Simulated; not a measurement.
TiRh: how the axes shrink under pressure

TiRh, P4/mmm, a = 2.949 Å, c = 3.384 Å. The structure is a COD entry; whether it is the stable form wasn't checked. The program: r2SCAN, PAW, 500 eV, Γ-centred 14×14×12 mesh on 2 atoms, Gaussian smearing 0.10 eV; no spin polarisation. Cell and atoms are relaxed at each pressure, and no other structure is tried, so the rows at high pressure may lie past a change of phase. y = 100 ln(c/c0) with c0 = 3.3842 Å, so nearly a change in per cent. The pressures are the targets, met within 0.06 GPa.

| P (GPa) | y | 100 ln(a/a0) |
| --- | --- | --- |
| -3.0 | 0.52 | 0.51 |
| 0.0 | 0.00 | 0.00 |
| 3.0 | -0.48 | -0.46 |
| 8.0 | ? | ? |
| 15.0 | -2.14 | -2.12 |
| 30.0 | -3.87 | -3.78 |
| 60.0 | -6.04 | -6.64 |

Task: Fit y = c1 P + c2 P² to the other rows, give the linear compressibility along c, and predict the missing y.

Result: Least squares on the rows shown. y = −0.1576 P + 0.0009491 P². The linear compressibility along c is −c1/100 = 1.58 per TPa, against 1.46 along a from the same fit to the last column (its missing entry is -1.21): the crystal is about as stiff along both at low pressure. The runs next to zero pressure give 1.66 and 1.62, so a parabola over the whole range misstates the start. At P = 8.0 the fit asked for gives -1.20. The run gave -1.19, so the fit is 0.01 too low, within the rms miss on the fitted rows (0.02).

The mesh isn't the same in all rows (14×14×12, 16×16×14).

Run times: 7 of the runs behind this (inputs of 2 atoms) took 73 s to 2 min of wall time each (median 86 s), on one thread of Arm Neoverse V1 or Arm Neoverse V2. Of these: r2SCAN cell relaxation, 97 s. Launch command: `dft run input.yaml --threads 1 --pin off --max-ram 2560MiB --backend cpu --events-out ev --progress --plain --runs-dir out`. The hosts were shared, so the times are rough. The program was a development build.
